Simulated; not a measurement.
NiO2, 3 atoms in the cell. Symmetry: P-3m1, No. 164, trigonal system. Conventional cell: a = 2.799 Å, b = 2.799 Å, c = 4.618 Å, α = 90.00°, β = 90.00°, γ = 120.00°. Ni (site symmetry -3m) is surrounded by 6 O at 1.88 Å. O (site symmetry 3m) is surrounded by 3 Ni at 1.88 Å. The cell comes from a database or a generator and needn't be the stable form of this composition.

```yaml
Program: an electronic-structure code
Task: band structure
Functional: HSE03
Potentials_or_basis: built-in PAW
Cutoff: "420 eV (not typed: the program's choice for these potentials)"
k_mesh: 6 × 6 × 3
Occupations: fermi-dirac, width 0.05 eV
Spin: collinear spin, ferromagnetic start
Starting_moments: "[1.0, 0.0, 0.0] μB"
Path: "[[\"G\", \"M\", \"K\", \"G\", \"A\", \"L\", \"H\", \"A\"], [\"L\", \"M\"], [\"K\", \"H\"]]"
Points_for_each_segment_of_the_path: 4
```

Hardware: 1 × NVIDIA H100 80GB HBM3 with 2 threads of AMD EPYC 7R13 Processor (Zen 3), on a shared host.

Problem. How long does it take, and how much memory?

Solution. Run time: 42 s on 1 × NVIDIA H100 80GB HBM3 with 2 threads of AMD EPYC 7R13 Processor (Zen 3), with other jobs on the host, peak memory 1.8 GiB. Counts: scf iterations 38, plane waves 603, k points 17, bands 22.
